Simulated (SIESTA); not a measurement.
Input of a SIESTA 5.4.2 run:

File run.py:

```python
from ase import Atoms
from ase.calculators.siesta import Siesta
from ase.units import Ry, GPa

atoms = Atoms(
    ['Si', 'C'],
    cell=[
        [0.0, 2.179, 2.179],
        [2.179, 0.0, 2.179],
        [2.179, 2.179, 0.0],
    ],
    scaled_positions=[
        [0.0, 0.0, 0.0],
        [0.75, 0.75, 0.75],
    ],
    pbc=True,
)

fdf = {
    'SCFMustConverge': False,
    'OccupationFunction': 'FD',
    'ElectronicTemperature': '0.05 eV',
    'MaxSCFIterations': '120',
    'SCF.Mixer.Method': 'Pulay',
    'SCF.Mixer.Weight': '0.25',
    'SCF.Mixer.History': '8',
    'SCF.DM.Tolerance': '5.0e-05',
    'SCF.H.Tolerance': '1.0e-03 eV',
    'WriteForces': 'true',
    'Charge.Mulliken': 'end',
    'BandLinesScale': 'ReciprocalLatticeVectors',
    'BandLines': ['  1    0.000000   0.000000   0.000000  \\Gamma', ' 12    0.500000   0.000000   0.500000  X', '  6    0.500000   0.250000   0.750000  W', '  4    0.375000   0.375000   0.750000  K', ' 13    0.000000   0.000000   0.000000  \\Gamma', ' 11    0.500000   0.500000   0.500000  L', '  8    0.625000   0.250000   0.625000  U', '  4    0.500000   0.250000   0.750000  W', '  9    0.500000   0.500000   0.500000  L', '  8    0.375000   0.375000   0.750000  K', '  1    0.625000   0.250000   0.625000  U', '  4    0.500000   0.000000   0.500000  X'],
}
calc = Siesta(
    label="SiC",
    command="siesta < PREFIX.fdf > PREFIX.out",
    pseudo_path="pseudos",
    pseudo_qualifier="",
    xc=('VDW', 'BH'),
    basis_set="DZP",
    mesh_cutoff=500 * Ry,
    energy_shift=0.003 * Ry,
    kpts=[10, 10, 10],
    spin="non-polarized",
    fdf_arguments=fdf,
)
atoms.calc = calc

print(f"energy = {atoms.get_potential_energy():.6f} eV")
free = atoms.get_potential_energy(force_consistent=True)
print(f"free energy = {free:.6f} eV")
print("forces (eV/A):")
print(atoms.get_forces(apply_constraint=False).round(6))
print("stress (GPa, Voigt order, tension positive):", (atoms.get_stress() / GPa).round(4))
```

Potentials or basis: PseudoDojo 0.4 standard (PBE files), DZP (energy shift 0.003 Ry).

Command:

```console
$ python run.py
```

**Question.** What does it give for the pressure?

**Answer.** 5.0 GPa.

**Question.** Estimate the band gap on the k mesh.

**Answer.** 1.31 eV, indirect (least direct gap 4.52 eV).

Levels at the corners of the path, in eV from the valence-band top:
```
point  band 1  band 2  band 3  band 4  band 5  band 6  band 7  band 8  band 9
    Γ  -15.42    0.00    0.00    0.00    7.31    7.31    7.31    7.47   14.60
    X  -10.36   -7.85   -3.21   -3.21    1.31    4.29   14.08   14.08   14.91
    W  -10.13   -7.06   -5.00   -4.73    5.25    9.58    9.73    9.79   14.22
    K  -10.36   -7.31   -5.57   -2.62    3.08    7.82   12.03   12.62   13.26
    Γ  -15.42    0.00    0.00    0.00    7.31    7.31    7.31    7.47   14.60
    L  -11.83   -8.59   -1.06   -1.06    5.54    7.19    7.19   11.23   17.42
    U  -10.36   -7.31   -5.57   -2.62    3.08    7.82   12.03   12.62   13.26
    W  -10.13   -7.06   -5.00   -4.73    5.25    9.58    9.73    9.79   14.22
    L  -11.83   -8.59   -1.06   -1.06    5.54    7.19    7.19   11.23   17.42
    K  -10.36   -7.31   -5.57   -2.62    3.08    7.82   12.03   12.62   13.26
    U  -10.36   -7.31   -5.57   -2.62    3.08    7.82   12.03   12.62   13.26
    X  -10.36   -7.85   -3.21   -3.21    1.31    4.29   14.08   14.08   14.91
```

Caveat: the potentials were made for another functional, which shifts forces and pressure; the basis of atomic orbitals isn't converged, which shifts pressures, moduli and gaps.

**Experimental background.**

From “Insight into the structural, elastic and electronic properties of a new orthorhombic 6O-SiC polytype”, 2020, pmc:7200658, for a bulk crystal of SiC: band gap 2.4 eV (indirect).

Measured gap of SiC: 2.4 eV (indirect; quoted in “Insight into the structural, elastic and electronic properties of a new orthorhombic 6O-SiC polytype”, 2020, pmc:7200658). This calculation gives 1.31 eV (-1.09 eV). The value is that of vdW-DF-cx in an atomic basis (PseudoDojo 0.4 standard (PBE files), DZP (energy shift 0.003 Ry)), whose error adds to the functional's,, without temperature or zero-point motion.

Run time: the vdW-DF-cx band structure behind this (2 atoms in its input) took 43 s (wall time) on one thread of Intel Xeon 6975P-C (Granite Rapids). The host was shared, so the time is rough.
